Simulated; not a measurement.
## BaBiO3: which input changes reach the field gradients?

Cell: a structure deposited in the COD.

```cif
data_BaBiO3
_symmetry_space_group_name_H-M 'C2/m'
_symmetry_Int_Tables_number 12
_cell_length_a 10.6206
_cell_length_b 6.1322
_cell_length_c 6.1851
_cell_angle_alpha 90.000
_cell_angle_beta 125.388
_cell_angle_gamma 90.000
loop_
_atom_site_label
_atom_site_type_symbol
_atom_site_symmetry_multiplicity
_atom_site_Wyckoff_symbol
_atom_site_fract_x
_atom_site_fract_y
_atom_site_fract_z
Ba Ba 4 i 0.2490 0.0000 0.7456
Bi3 Bi 2 a 0.0000 0.0000 0.0000
Bi4 Bi 2 d 0.5000 0.0000 0.5000
O5 O 4 i 0.2611 0.0000 0.1947
O7 O 8 j 0.4645 0.7580 0.7022
```

One atom of each set is listed; the run and its k-mesh use a cell of 10 atoms with edges of 6.13, 6.13, 6.19 Å.

Reference run. Computed with an electronic-structure code: DFT, PBE, plane waves and PAW, scalar-relativistic, 420 eV cutoff, Γ-centred 9×9×9 k-points, Fermi–Dirac smearing 0.05 eV.

It gives V_zz (10²¹ V/m²) O5 10.33 (η 0.05), Ba -5.47 (η 0.57), Bi3 -1.08 (η 0.83), among others. Each of these runs changes the input as listed (caps on SCF iterations aside):

A. crystal.symmetry: not typed → {detect: false}; scf.occupations.method: fermi_dirac → gaussian; scf.occupations.width: 0.05 → 0.005
B. kpoints.mp_grid.grid: [9, 9, 9] → [14, 14, 14]; hamiltonian.xc: pbe → r2scan
C. kpoints.mp_grid.grid: [9, 9, 9] → [1, 1, 1]

(1) Which of these changes matter for the gradients?

## Answers

(1) 

```json
{"run": "A", "O5 V_zz (η)": "10.33 (0.05)", "Ba V_zz (η)": "-5.47 (0.57)", "Bi3 V_zz (η)": "-1.04 (0.82)", "largest change of a gradient tensor, all atoms": "0.04", "note": "converged"}
{"run": "B", "O5 V_zz (η)": "10.55 (0.06)", "Ba V_zz (η)": "-5.66 (0.57)", "Bi3 V_zz (η)": "-1.12 (0.67)", "largest change of a gradient tensor, all atoms": "0.22", "note": "converged; another functional; cutoff taken 500 eV"}
{"run": "C", "O5 V_zz (η)": "11.56 (0.12)", "Ba V_zz (η)": "-5.69 (0.66)", "Bi3 V_zz (η)": "5.94 (0.37)", "largest change of a gradient tensor, all atoms": "7.36", "note": "converged; mesh coarser than the reference's"}
```

Run C moves them most, on Bi4 (V_zz from -0.74 to 7.24). Run C holds the Γ point alone as its k-mesh, so its numbers aren't properties of the crystal.

In run A the shift comes from scf.occupations: the other keys steer the path to self-consistency or leave the density as it is.

Run B changes kpoints.mp_grid.grid, hamiltonian.xc together, so the table can't tell their shares apart.

On the reference run: At this cell the principal stresses reach 5 GPa in size with PBE, which can matter for small gradients. The largest force is 0.4 eV/Å, so the atoms aren't at the calculated equilibrium and relaxing them would move these values. Spin–orbit coupling is left out, which by the program's warning shifts gradients at and beside heavy atoms such as Bi by some per cent, and by up to a factor of two. With a gap of 0.3 eV under a smearing of 0.05 eV the band edges are partly filled, so small gradients can hang on the smearing and the k-mesh.

Run times: 4 timed runs behind this (inputs of 10 atoms) took 1.7 s to 1.8 min of wall time each, on 4 threads of Intel Xeon 6975P-C (Granite Rapids). Launch command: `dft run input.yaml --threads 4 --pin off --max-ram 10240MiB --backend cpu --events-out ev --progress --plain --runs-dir out`. The hosts were shared, and the program was a development build.
